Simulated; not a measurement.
# CaF2 (P4/mmm): a series of runs

One crystal, CaF2, is run at these levels: PBE0, LDA, PBE, PBEsol, r2SCAN; tasks: band structure, single point, equation of state.

Everything below comes from runs of the program. Logs are shortened: lines on timing, memory, paths and dates and some standing lists are left out, and cuts for length are marked.

### 1 The structure

The structure is tetragonal, space group P4/mmm (No. 123). The conventional cell has a = 3.750 Å, b = 3.750 Å, c = 3.023 Å, α = 90.00°, β = 90.00°, γ = 90.00°. Ca (site symmetry 4/mmm) is surrounded by 8 F at 2.41 Å. F (site symmetry mmm) is surrounded by 4 Ca at 2.41 Å and 4 F at 2.65 Å.

The cell comes from a database or a generator and needn't be the stable form of this composition.

### 2 Band structure, PBE0

input.yaml

```yaml
crystal:
  lattice:
    - [3.749573, 0.0, 0.0]
    - [0.0, 3.749573, 0.0]
    - [0.0, 0.0, 3.022894]
  atoms:
    - { symbol: Ca, position: [0.0, 0.0, 0.5] }
    - { symbol: F, position: [0.5, 0.0, 0.0] }
    - { symbol: F, position: [0.0, 0.5, 0.0] }
hamiltonian:
  xc: pbe0
  pseudopotentials: { kind: paw }
kpoints:
  mp_grid: { grid: [4, 4, 6] }
  band_path:
    path:
      - [[0.0, 0.0, 0.0], [0.0, 0.5, 0.0], [0.5, 0.5, 0.0], [0.0, 0.0, 0.0], [0.0, 0.0, 0.5], [0.0, 0.5, 0.5], [0.5, 0.5, 0.5], [0.0, 0.0, 0.5]]
      - [[0.0, 0.5, 0.0], [0.0, 0.5, 0.5]]
      - [[0.5, 0.5, 0.0], [0.5, 0.5, 0.5]]
    npoints: 4
scf:
  occupations: { method: fermi_dirac, width: 0.05 }
  n_extra_bands: 7
output:
  forces: true
  stress: true
  eigenvalues: true
  fatbands: false
```

Potentials or basis: built-in PAW.

Started as:

```console
> dft run input.yaml --threads 2 --pin off --max-ram 5632MiB --backend cpu --events-out ev --progress --plain --runs-dir out
```

Standard output:

```text
Warning: output.stress: scf.convergence.dr2_threshold = 1e-7 eV (the SCF's general default) is looser than the 3e-10 eV advised for a printed stress (1e-10 eV for each atom of the cell: 3). What an SCF threshold leaves in a stress goes as its square root, and in the free energy as the threshold itself, and one threshold admits the most on a small cell: of the crystals measured, under no hybrid functional and no lock of the moments, on runs that ended without the residual-converged pass, on stresses that held no estimate of that error, the worst erred by over 100 MPa in a component at 1e-7 eV an atom and by under 5 at 1e-10. Set scf.convergence.dr2_threshold to 3e-10 eV or tighter. The threshold is an SCF's pass mark: one that does not reach it within its budget of iterations ends unconverged, or closes short of it on a stop that the run arms, and scf.convergence.dr2_threshold's page says what that costs each kind of run
Warning: output.stress: scf.exx.energy_threshold = 1e-6 eV is looser than the 3e-8 eV advised for a stress under a hybrid functional (1e-8 eV for each atom of the cell: 3). Every SCF of the exchange loop can meet its threshold on dr2 while the loop round them stops early: no threshold on dr2 bounds what that leaves in the stress. Set scf.exx.energy_threshold to 3e-8 eV or tighter. The threshold is the loop's pass mark: a loop that does not reach it within its budget of cycles ends unconverged, and scf.exx.energy_threshold's page has the law
Warning: RAYON_NUM_THREADS=2 ignored (pool sized by the plan → 2); use --threads N
scf.n_extra_bands = 7 over 12 filled bands (N_el = 24.0): the run solves 19 bands
Engine: dft, x86_64-unknown-linux-gnu
Pseudopotentials: kind: paw
Pseudopotential: Ca, paw, valence charge 10, recommended cutoff 420 eV (normal), Ca.paw
Pseudopotential: F, paw, valence charge 7, recommended cutoff 420 eV (normal), F.paw
Functional definition: PBE0
  parameter a = 0.25
  parameter kappa = 0.804
  parameter beta = 0.06672455060314922
  exchange = (1 - a)*pbe_x(kappa = kappa, mu = beta*pi^2/3) + a*exact_x
  correlation = pbe_c(beta = beta)
Crystal: 3 atoms, lattice volume = 42.500 Å³
Basis set: ecut = 420 eV, 819 PW (Γ), exchange–correlation on 54×54×48 points (8 copies of the dense FFT grid, shifted against one another)
Bands: 19, of which v1, the nominal top of the filled ones, is band 12 counted from 1 (11 counted from 0)
Symmetry: 16 space group operations
Space group: P4/mmm (ITA 123), of the structure as read, at distance tolerance 3.5e-5 Å
k-points: 24 of 96
Non-local potential: Ca, projectors of the file, l = 0: 3, l = 1: 2, l = 2: 2
Non-local potential: F, projectors of the file, l = 0: 2, l = 1: 2, l = 2: 1
PAW form: soft (Blöchl's): semilocal exchange-correlation on the pseudo side does not see the compensation charge
PAW frozen core: Ca, regenerated for the run's functional, and the local potential with it (the file was generated under x = pbe(κ = 0.804, μ = 0.2195149727645171), c = pbe(β = 0.06672455060314922))
PAW frozen core: F, regenerated for the run's functional, and the local potential with it (the file was generated under x = pbe(κ = 0.804, μ = 0.2195149727645171), c = pbe(β = 0.06672455060314922))
PAW one-centre angular grid: Ca, 110 points (default); XC on 64 Gauss nodes
PAW one-centre angular grid: F, 110 points (default); XC on 64 Gauss nodes
Initial density: superposition of atomic densities (neutral atoms: chi_scale 0, normalization atom), corrected by the library's trained network
Initial wavefunctions: pseudopotential atomic-orbital guess
Functional: x = pbe(κ = 0.804, μ = 0.2195149727645171), c = pbe(β = 0.06672455060314922), warm-up for x = 0.75 pbe(κ = 0.804, μ = 0.2195149727645171) + 0.25 exact, c = pbe(β = 0.06672455060314922)
SCF iter   1: F=—  HF=-3439.088451 eV  |F-HF|=—  |Δ(HF+E_count)|=         —  Δρ=1.08e-3  dr2=2.58e-4  ethr=1.77e-3  ⟨swp⟩=2.3  Hψ=3221  notcnv=0
preconditioner: auto → none  [insulator: Δε(μ)=5.158 eV  Ē_g=19.222 eV  σ=0.050 eV  W_gap=1.00  n_scr=10 (ndim 8)  ℏωp=26.7 eV  f_vac=0.133  D(μ)=0.00/eV (n_scr^D=0)]
SCF iter   2: F=-3439.088722 eV  HF=-3439.088637 eV  |F-HF|=8.50e-5  |Δ(HF+E_count)|=   1.86e-4  Δρ=4.46e-4  dr2=3.39e-5  ethr=1.07e-6  ⟨swp⟩=3.5  Hψ=979  notcnv=0  defer=6
SCF 1 stopped early in 2 iterations: F = -3439.088722 eV  dr2 = 3.39e-5
Initial density: handed on by an earlier stage of this run
Initial wavefunctions: those handed on with the density
Functional: x = 0.75 pbe(κ = 0.804, μ = 0.2195149727645171) + 0.25 exact, c = pbe(β = 0.06672455060314922)
Frozen-core exchange: fock
SCF iter   1: F=—  HF=-3440.085783 eV  |F-HF|=—  |Δ(HF+E_count)|=         —  Δρ=9.77e-3  dr2=5.37e-2  ethr=1.41e-6  ⟨swp⟩=6.1  Hψ=2138  notcnv=0
preconditioner: auto → none  [insulator: Δε(μ)=8.589 eV  Ē_g=23.251 eV  σ=0.050 eV  W_gap=1.00  n_scr=10 (ndim 8)  ℏωp=26.7 eV  f_vac=0.134  D(μ)=0.00/eV (n_scr^D=0)]
SCF iter   2: F=—  HF=-3440.068589 eV  |F-HF|=—  |Δ(HF+E_count)|=   1.72e-2  Δρ=6.77e-3  dr2=7.18e-3  ethr=1.41e-6  ⟨swp⟩=4.1  Hψ=1602  notcnv=0
SCF iter   3: F=—  HF=-3440.076479 eV  |F-HF|=—  |Δ(HF+E_count)|=   7.89e-3  Δρ=2.43e-3  dr2=1.96e-3  ethr=1.41e-6  ⟨swp⟩=4.0  Hψ=1359  notcnv=0
SCF iter   4: F=—  HF=-3440.075755 eV  |F-HF|=—  |Δ(HF+E_count)|=   7.24e-4  Δρ=9.95e-4  dr2=3.02e-4  ethr=1.41e-6  ⟨swp⟩=3.0  Hψ=858  notcnv=0
SCF iter   5: F=—  HF=-3440.076088 eV  |F-HF|=—  |Δ(HF+E_count)|=   3.33e-4  Δρ=6.47e-4  dr2=1.38e-4  ethr=9.23e-7  ⟨swp⟩=3.3  Hψ=908  notcnv=0  defer=1
iter 6 solved again at ethr=6.61e-10 eV; its pass at ethr=5.16e-7 eV (dr2=1.59e-7 eV) is discarded
SCF iter   6: F=-3440.076044 eV  HF=-3440.076046 eV  |F-HF|=2.35e-6  |Δ(HF+E_count)|=   4.18e-5  Δρ=3.77e-5  dr2=4.20e-7  ethr=6.61e-10  ⟨swp⟩=4.3  Hψ=2394  notcnv=0  defer=2
SCF 2 stopped early in 6 iterations: F = -3440.076044 eV  dr2 = 4.20e-7
hybrid outer 1: dexx = +1.063e-2 eV, tail = 1.62e-5 eV
Frozen-core exchange: fock
SCF iter   1: F=—  HF=-3440.076297 eV  |F-HF|=—  |Δ(HF+E_count)|=         —  Δρ=5.69e-5  dr2=9.59e-7  ethr=3.37e-7  ⟨swp⟩=3.9  Hψ=1152  notcnv=0
preconditioner: auto → none  [insulator: Δε(μ)=8.265 eV  Ē_g=23.061 eV  σ=0.050 eV  W_gap=1.00  n_scr=10 (ndim 8)  ℏωp=26.7 eV  f_vac=0.143  D(μ)=0.00/eV (n_scr^D=0)]
SCF iter   2: F=—  HF=-3440.076297 eV  |F-HF|=—  |Δ(HF+E_count)|=   1.59e-7  Δρ=1.93e-5  dr2=7.86e-8  ethr=3.40e-9  ⟨swp⟩=3.5  Hψ=892  notcnv=0
SCF iter   3: F=-3440.076297 eV  HF=-3440.076297 eV  |F-HF|=1.69e-9  |Δ(HF+E_count)|=   1.66e-7  Δρ=3.72e-6  dr2=2.23e-9  ethr=2.31e-10  ⟨swp⟩=3.3  Hψ=973  notcnv=0  defer=6
SCF 3 converged in 3 iterations: F = -3440.076297 eV  dr2 = 2.23e-9
  Residual-converged pass: ⟨swp⟩=3.0  Hψ=983  notcnv=0  max |occ|·‖R‖ = 2.3e-6 eV (tolerance 2.4e-6 eV)  dr2=2.33e-9  dr2_onsite=4.66e-10  max |Δocc| = 0.0e0
hybrid outer 2: dexx = +2.776e-7 eV, tail = 1.18e-8 eV, Δε = 1.82e-3 eV (about 5.71e-5 eV left of the loop's levels)
NSCF: frozen V_eff on 39 k-points
hybrid SCF converged: 2 outer / 9 inner (+2 warm-up), last move |dexx| = 2.78e-7 eV, tail = 1.18e-8 eV
Stability not checked: this state was not tested for a lower state beside it, because the functional holds exact exchange (a hybrid, or Hartree-Fock), whose exchange loop this test does not read (fock_operator; see scf.lower_state_search)
Free energy (F): -3440.076297 eV
Frozen-core exchange: fock
Harris-Foulkes:  -3440.076297 eV  (|F-HF|=1.69e-9)
Internal energy: -3440.076297 eV  (E = F + TS)
E sigma→0 (E₀):  -3440.076297 eV
Fermi energy:    5.786406 eV
--- Per-component energies (eV) ---
  E_band       = -262.845087
  E_kinetic    = 696.183792
  E_local      = -1856.826295  (includes V_loc(G=0)·N_el)
  E_nonlocal   = 207.064048
  E_hartree    = 665.963705
  E_xc         = -230.278156
  E_vxc        = -291.457070  (∫ρ·V_xc dr)
  E_exx        = -92.288298  (= α·E_x^exact, valence–valence)
  E_paw        = -1237.274160  (= ΣΔE_a)
  E_vpaw       = -165.165312  (= ΣTr[D̂ρ^β])
  E_aug_tail   = 0.004125  (compensation charges beyond the density's cutoff)
  E_ewald      = -1592.422510
  E_core_change = -0.202545  (= ΣΔE_core)
  E_smearing   = -0.000000  (= −TS)
  E_closure    = -0.000004  (closes the sum)
  Σ components = -3440.076297   (vs F -3440.076297, Δ=0.00e0)
--- Forces (eV/Å), atoms counted from 1 ---
  atom   1  Ca     0.00000000     0.00000000     0.00000000
  atom   2  F     -0.00000000    -0.00000000    -0.00000000
  atom   3  F      0.00000000     0.00000000     0.00000000
  max |Σ_I F_I| component: 1.81e-29 eV/Å
--- Stress (GPa, compression-positive) ---
       -2.110214       0.000000       0.000000
        0.000000      -2.110214       0.000000
        0.000000       0.000000      -2.403626
  P = ⅓ Tr σ = -2.2080 GPa (-22.080 kbar)
--- Band table (eV; the first three rows and the last of 24) ---
  k-point 0: bands = ["-37.9706", "-20.4881", "-19.8269", "-17.4388", "-17.4388", "-17.1698", "-0.7631", "-0.7631", "0.2155", "0.6147", "1.0512", "1.0512", "9.8902", "11.0615", "12.6210", "13.4078", "14.2528", "14.2528", "20.1438"]
  k-point 1: bands = ["-37.9414", "-20.6186", "-19.7904", "-17.4003", "-17.4003", "-17.1502", "-0.9135", "-0.9135", "-0.3092", "0.2016", "1.0474", "1.0474", "10.7020", "11.9686", "13.1685", "13.5511", "14.4277", "14.4277", "20.3471"]
  k-point 2: bands = ["-37.8823", "-20.8829", "-19.7160", "-17.3221", "-17.3221", "-17.0964", "-1.2278", "-1.2278", "-1.2129", "-0.5361", "1.0663", "1.0663", "12.4529", "13.8603", "14.1674", "14.3206", "14.7955", "14.7955", "20.2068"]
  k-point 23: bands = ["-37.8332", "-20.0623", "-20.0623", "-18.0125", "-17.4387", "-17.4387", "-1.0409", "-0.8941", "-0.5009", "-0.5009", "0.8965", "1.6268", "11.1974", "12.8564", "12.8564", "14.2858", "15.2589", "19.9711", "20.4367"]
```

It took 2.1 min on 2 threads of Intel Xeon at 2.70GHz, shared host; peak memory 0.78 GiB.

Results:

```
Free energy             : -3440.0763 eV
Pressure                : -2.2 GPa
Band gap on the k mesh  : 8.26 eV, indirect (least direct gap 8.84 eV)
Band gap along the path : 8.26 eV, indirect (least direct gap 8.84 eV)
```

Levels at the corners of the path, in eV from the valence-band top:
```tsv
point	band 8	band 9	band 10	band 11	band 12	band 13	band 14	band 15	band 16	band 17
Γ	-2.39	-1.41	-1.01	-0.58	-0.58	8.26	9.43	10.99	11.78	12.63
X	-1.77	-1.61	-1.56	-1.45	-1.20	9.59	11.14	11.75	12.20	12.70
M	-3.10	-1.54	-1.54	-1.02	-0.09	10.54	10.97	13.57	13.76	13.76
Γ	-2.39	-1.41	-1.01	-0.58	-0.58	8.26	9.43	10.99	11.78	12.63
Z	-3.02	-3.02	-2.50	-0.54	-0.54	11.85	12.40	13.00	13.37	13.37
R	-2.52	-2.20	-1.77	-1.39	-1.15	11.49	11.57	12.75	13.10	13.18
A	-2.52	-2.13	-2.13	-0.73	0.00	9.57	11.23	11.23	12.66	13.63
Z	-3.02	-3.02	-2.50	-0.54	-0.54	11.85	12.40	13.00	13.37	13.37
X	-1.77	-1.61	-1.56	-1.45	-1.20	9.59	11.14	11.75	12.20	12.70
R	-2.52	-2.20	-1.77	-1.39	-1.15	11.49	11.57	12.75	13.10	13.18
M	-3.10	-1.54	-1.54	-1.02	-0.09	10.54	10.97	13.57	13.76	13.76
A	-2.52	-2.13	-2.13	-0.73	0.00	9.57	11.23	11.23	12.66	13.63
```

Caveat: the PAW data sets come from PBE, with cores solved anew for the run's functional, which leaves a small shift of forces and pressure; the thresholds are loose for stress.

### 3 Band structure, LDA

Edit input.yaml of step 2 so:

```diff
@@ -10,6 +10,6 @@
 hamiltonian:
-  xc: pbe0
+  xc: lda
   pseudopotentials: { kind: paw }
 kpoints:
-  mp_grid: { grid: [4, 4, 6] }
+  mp_grid: { grid: [7, 7, 9] }
   band_path:
@@ -19,3 +19,3 @@
       - [[0.5, 0.5, 0.0], [0.5, 0.5, 0.5]]
-    npoints: 4
+    npoints: 14
 scf:
@@ -27,2 +27,2 @@
   eigenvalues: true
-  fatbands: false
+  fatbands: true
```

Potentials or basis: built-in PAW.

Started as:

```console
> dft run input.yaml --threads 2 --pin off --max-ram 5632MiB --backend cpu --events-out ev --progress --plain --runs-dir out
```

Standard output:

```text
Warning: RAYON_NUM_THREADS=2 ignored (pool sized by the plan → 2); use --threads N
scf.n_extra_bands = 7 over 12 filled bands (N_el = 24.0): the run solves 19 bands
[... 4 set-up lines as earlier in the session ...]
Functional definition: SPW92
  exchange = slater_x
  correlation = pw_c
Crystal: 3 atoms, lattice volume = 42.500 Å³
Basis set: ecut = 420 eV, 819 PW (Γ)
Bands: 19, of which v1, the nominal top of the filled ones, is band 12 counted from 1 (11 counted from 0)
[... 2 set-up lines as earlier in the session ...]
k-points: 50 of 441
[... 6 set-up lines as earlier in the session ...]
[... 13 lines left out ...]
NSCF: frozen V_eff on 129 k-points
SCF converged after 6 iterations
Free energy (F): -3365.804041 eV
Harris-Foulkes:  -3365.804041 eV  (|F-HF|=2.42e-10)
Internal energy: -3365.804041 eV  (E = F + TS)
E sigma→0 (E₀):  -3365.804041 eV
Fermi energy:    5.746465 eV
--- Per-component energies (eV) ---
  E_band       = -206.343029
  E_kinetic    = 687.550270
  E_local      = -1853.456888  (includes V_loc(G=0)·N_el)
  E_nonlocal   = 217.895656
  E_hartree    = 657.243240
  E_xc         = -292.162501
  E_vxc        = -373.198276  (∫ρ·V_xc dr)
  E_paw        = -1190.965032  (= ΣΔE_a)
  E_vpaw       = -199.625516  (= ΣTr[D̂ρ^β])
  E_aug_tail   = 0.004055  (compensation charges beyond the density's cutoff)
  E_ewald      = -1592.422510
  E_core_change = 0.509669  (= ΣΔE_core)
  E_smearing   = -0.000000  (= −TS)
  E_closure    = 0.000000  (closes the sum)
  Σ components = -3365.804041   (vs F -3365.804041, Δ=0.00e0)
--- Forces (eV/Å), atoms counted from 1 ---
  atom   1  Ca     0.00000000     0.00000000     0.00000000
  atom   2  F      0.00000000    -0.00000000    -0.00000000
  atom   3  F     -0.00000000     0.00000000     0.00000000
  max |Σ_I F_I| component: 3.83e-29 eV/Å
--- Stress (GPa, compression-positive) ---
       -7.916805       0.000000       0.000000
        0.000000      -7.916805       0.000000
        0.000000       0.000000      -8.550001
  P = ⅓ Tr σ = -8.1279 GPa (-81.279 kbar)
--- Band table (eV; the first three rows and the last of 50) ---
  k-point 0: bands = ["-33.7796", "-16.9264", "-16.2542", "-14.9709", "-14.9709", "-14.7014", "0.8727", "0.8727", "1.7806", "2.1645", "2.6443", "2.6443", "8.1549", "9.4057", "10.7466", "11.4442", "12.2378", "12.2378", "18.2914"]
  k-point 1: bands = ["-33.7654", "-17.0185", "-16.2366", "-14.9537", "-14.9537", "-14.6636", "0.7971", "0.7971", "1.5155", "1.9628", "2.6438", "2.6438", "8.5267", "9.8086", "10.9961", "11.5041", "12.3177", "12.3177", "18.3858"]
  k-point 2: bands = ["-33.7293", "-17.2437", "-16.1914", "-14.9097", "-14.9097", "-14.5717", "0.6011", "0.6011", "0.9219", "1.4937", "2.6526", "2.6526", "9.4891", "10.9029", "11.5837", "11.6614", "12.5216", "12.5216", "18.5574"]
  k-point 49: bands = ["-33.6411", "-16.6303", "-16.5069", "-15.4237", "-14.9316", "-14.9271", "0.5376", "0.8448", "1.0529", "1.0859", "2.2985", "3.1924", "9.5922", "11.0661", "11.1192", "12.3123", "13.0129", "16.9892", "18.0506"]
```

fatbands.tsv:

```text
# ik	k_distance	band	e_minus_ef	ca0_l0_3S	ca0_l0_4S	ca0_l1_3P	f1_l0_2S	f1_l1_2P	f2_l0_2S	f2_l1_2P
# fermi_ev = 5.746465
# lock_threshold_ev = 1e-12
# [0, 0, 0] at k_distance = 0.000000
# [0, 0.5, 0] at k_distance = 0.837853
# [0.5, 0.5, 0] at k_distance = 1.675707
# [0, 0, 0] at k_distance = 2.860611
# [0, 0, 0.5] at k_distance = 3.899877
# [0, 0.5, 0.5] at k_distance = 4.737731
# [0.5, 0.5, 0.5] at k_distance = 5.575584
# [0, 0, 0.5] at k_distance = 6.760488
# [0, 0.5, 0] at k_distance = 6.760488
# [0, 0.5, 0.5] at k_distance = 7.799754
# [0.5, 0.5, 0] at k_distance = 7.799754
# [0.5, 0.5, 0.5] at k_distance = 8.839021
# jumps = 99 114
# n_points = 129
0	0.000000	0	-39.526030	0.972693	0.026493	0.000000	0.000363	0.000000	0.000363	0.000000
0	0.000000	1	-22.672842	0.009795	0.204269	0.000000	0.392613	0.000000	0.392613	0.000000
0	0.000000	2	-22.000673	0.000000	0.000000	0.000000	0.498374	0.000000	0.498374	0.000000
0	0.000000	3	-20.717321	0.000000	0.000000	0.982581	0.000000	0.015120	0.000000	0.002174
0	0.000000	4	-20.717321	0.000000	0.000000	0.982581	0.000000	0.002174	0.000000	0.015120
0	0.000000	5	-20.447845	0.000000	0.000000	0.991241	0.000000	0.004337	0.000000	0.004337
[... 2271 lines left out ...]
119	8.170921	14	6.602273	0.000000	0.000000	0.000083	0.001056	0.009899	0.000416	0.003896
119	8.170921	15	6.602273	0.000000	0.000000	0.000083	0.000416	0.003896	0.001056	0.
```

Wall time 3.2 s (2 threads of Intel Xeon at 2.70GHz, shared host); peak memory 0.33 GiB.

What came out:

```
Free energy             : -3365.8040 eV
Pressure                : -8.1 GPa
Band gap on the k mesh  : 4.96 eV, indirect (least direct gap 5.51 eV)
Band gap along the path : 4.90 eV, indirect (least direct gap 5.51 eV)
```

Stress tensor (GPa, compression positive):
```
-7.92  0.00  0.00
 0.00 -7.92  0.00
 0.00  0.00 -8.55
```

Levels at the corners of the path, in eV from the valence-band top:
| point | band 9 | band 10 | band 11 | band 12 | band 13 | band 14 | band 15 | band 16 |
| --- | --- | --- | --- | --- | --- | --- | --- | --- |
| Γ | -1.47 | -1.09 | -0.61 | -0.61 | 4.90 | 6.15 | 7.49 | 8.19 |
| X | -1.64 | -1.60 | -1.43 | -1.27 | 6.14 | 7.67 | 8.19 | 8.91 |
| M | -1.62 | -1.62 | -1.14 | -0.08 | 7.02 | 7.54 | 9.86 | 10.03 |
| Γ | -1.47 | -1.09 | -0.61 | -0.61 | 4.90 | 6.15 | 7.49 | 8.19 |
| Z | -3.05 | -2.56 | -0.55 | -0.55 | 8.36 | 8.75 | 9.36 | 9.69 |
| R | -2.24 | -1.84 | -1.37 | -1.11 | 7.92 | 8.03 | 9.12 | 9.45 |
| A | -2.16 | -2.16 | -0.84 | 0.00 | 6.18 | 7.70 | 7.70 | 9.01 |
| Z | -3.05 | -2.56 | -0.55 | -0.55 | 8.36 | 8.75 | 9.36 | 9.69 |
| X | -1.64 | -1.60 | -1.43 | -1.27 | 6.14 | 7.67 | 8.19 | 8.91 |
| R | -2.24 | -1.84 | -1.37 | -1.11 | 7.92 | 8.03 | 9.12 | 9.45 |
| M | -1.62 | -1.62 | -1.14 | -0.08 | 7.02 | 7.54 | 9.86 | 10.03 |
| A | -2.16 | -2.16 | -0.84 | 0.00 | 6.18 | 7.70 | 7.70 | 9.01 |

Caveat: the k mesh misses the band edges, so the gap on the mesh is wider than the one along the path; the pressure holds a Pulay correction of +0.8 GPa for the finite cutoff; the PAW data sets come from PBE, with cores solved anew for the run's functional, which leaves a small shift of forces and pressure.

(Part 1 of 2 ends here.)
